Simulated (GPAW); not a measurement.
Runs of GPAW 26.7.0 on MoS2. The structure is trigonal, space group P-3m1 (No. 164). The conventional cell has a = 3.227 Å, b = 3.227 Å, c = 6.312 Å, α = 90.00°, β = 90.00°, γ = 120.00°. Mo (site symmetry -3m) has 6 S at 2.42 Å as nearest neighbours. S (site symmetry 3m) has 3 Mo at 2.42 Å as nearest neighbours. Measurements of this composition are mostly on another form, of space group No. 194.

| task | level | potentials or basis | spin | cell | k mesh | optimizer | fmax | max steps | band path | band points | gap on the mesh (eV) | pressure (GPa) | V0 of scaled cells (Å³/atom) | relaxed volume (Å³/atom) | B0 (GPa) | largest force (eV/Å) |
| --- | --- | --- | --- | --- | --- | --- | --- | --- | --- | --- | --- | --- | --- | --- | --- | --- |
| single point | PBE | GPAW PAW data sets (gpaw-data 1.2.1), pw | off | as given | 9 × 9 × 4 | - | - | - | - | - | none | (a) | - | - | - | (c) |
| relaxation of cell and atoms | r2SCAN+D3(BJ) | GPAW PAW data sets (gpaw-data 1.2.1), pw | off | relaxed | 7 × 7 × 3 | BFGS | 0.01 eV/Å | 60 | - | - | none | 0.0 | - | 17.76 | - | - |
| equation of state | LDA | PAW data sets generated in the run's folder for this functional, pw | off | as given | 7 × 7 × 3 | - | - | - | - | - | - | - | 18.15 | - | 148 | - |
| single point | PBE | GPAW PAW data sets (gpaw-data 1.2.1), pw | off | atoms moved at random, drawn with an rms of 0.05 Å | 9 × 9 × 4 | - | - | - | - | - | none | -0.3 | - | - | - | 0.57 |
| equation of state | PBE | GPAW PAW data sets (gpaw-data 1.2.1), pw | off | as given | 9 × 9 × 4 | - | - | - | - | - | - | - | (b) | - | 128 | - |
| band structure | optPBE-vdW | GPAW PAW data sets (gpaw-data 1.2.1), pw | SOC, no magnetisation | as given | 7 × 7 × 3 | - | - | - | GMKGALHA,LM,KH | 100 | - | - | - | - | - | 0.65 |
| relaxation of cell and atoms | PBEsol | PAW data sets generated in the run's folder for this functional, pw | off | relaxed | 7 × 7 × 3 | BFGS | 0.02 eV/Å | 100 | - | - | none | 0.0 | - | 17.39 | - | - |

Alike in all rows: cutoff (eV) 600; smearing fermi-dirac 0.05 eV.

Problem. Fill in the values left out.

Solution. (a) 1.0; (b) 19.15; (c) 0.29.

Caveats: this functional lacks dispersion, which binds the layers, so the pressure and a relaxed spacing across them are unreliable (some runs); the real-space grid changes only in steps as the cell moves (some runs); the PAW data sets were made with another functional, which shifts forces and pressure a little (some runs); the cell was scaled at fixed shape and fractional positions, which overstates the stiffness of a crystal with free parameters, most of all of layers and chains (some runs); spin-orbit coupling was added after a scalar SCF, so levels and gaps hold it while energy, forces, pressure and moments don't (some runs); this program's spin-orbit splittings come out too wide for heavy elements (some runs).

A k mesh can miss the band edges, and rows without SOC leave out spin-orbit coupling on Mo.

A gap of «none» marks a metal or a gap under the smearing width.

Wall time of the runs with 3 atoms in the input: optPBE-vdW band structure, 77 s; PBE single point (2 runs), 35 s to 2.3 min each; LDA equation of state, 2.1 min; PBE equation of state, 4.2 min; PBEsol cell relaxation, 4.5 min; r2SCAN+D3(BJ) cell relaxation, 9.5 min. They ran on one thread of Arm Neoverse V1. This isn't a like-for-like benchmark. The hosts were shared with other jobs.
